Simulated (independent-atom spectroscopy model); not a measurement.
Peak areas are calculated for a homogeneous solid (computed cross sections, dipole angular factors, TPP-2M paths, tabulated binding energies of the elements, no chemical shifts). The TPP-2M gap parameter is set to 0, which shortens the paths if the solid is an insulator. Listed are full shells bound by more than 14 eV, with kinetic energy above 150 eV and area above 1 % of the strongest (a doublet is listed only if both partners pass the cuts on binding and kinetic energy, and then whole if its stronger partner passes 1 %); Auger lines and the 2s levels of N, O and F are left out, and shallow levels are bands in real solids. Conditions: photon energy 1253.6 eV, 45° between source and analyser; density 4.51 g/cm³.

Question: Every element of the compound shows at least one peak. Which elements are present, and in what ratio?

```
binding energy (eV)  relative intensity
               18.3                 4.8
               27.0                 5.5
               34.8                 3.0
               51.7                 5.3
               65.3                 2.1
               69.0                70.8
               70.0                48.4
               71.2                59.2
               74.5                46.3
              101.7                 2.1
              182.0               100.0
              189.0                51.4
              257.0                39.1
              294.6                28.9
              297.3                14.8
              314.6                51.2
              331.6                34.8
              378.6                18.4
              519.4                20.4
              609.1                 6.4
              725.4                 4.8
```

In this model the signal per atom, relative to the largest, is 0.244 for the peak at 294.6, 0.281 for the peak at 182.0, 1.00 for the peak at 71.2.

Answer: K₂PtBr₆. Assignments: 18.3 K 3p, 27.0 Br 4s, 34.8 K 3s, 51.7 Pt 5p3/2, 65.3 Pt 5p1/2, 69.0 Br 3d5/2, 70.0 Br 3d3/2, 71.2 Pt 4f7/2, 74.5 Pt 4f5/2, 101.7 Pt 5s, 182.0 Br 3p3/2, 189.0 Br 3p1/2, 257.0 Br 3s, 294.6 K 2p3/2, 297.3 K 2p1/2, 314.6 Pt 4d5/2, 331.6 Pt 4d3/2, 378.6 K 2s, 519.4 Pt 4p3/2, 609.1 Pt 4p1/2, 725.4 Pt 4s. Intensity over signal per atom gives K 28.9/0.244 ≈ 120, Br 100.0/0.281 ≈ 360, Pt 59.2/1.00 ≈ 59, in the ratio 2 : 6 : 1.
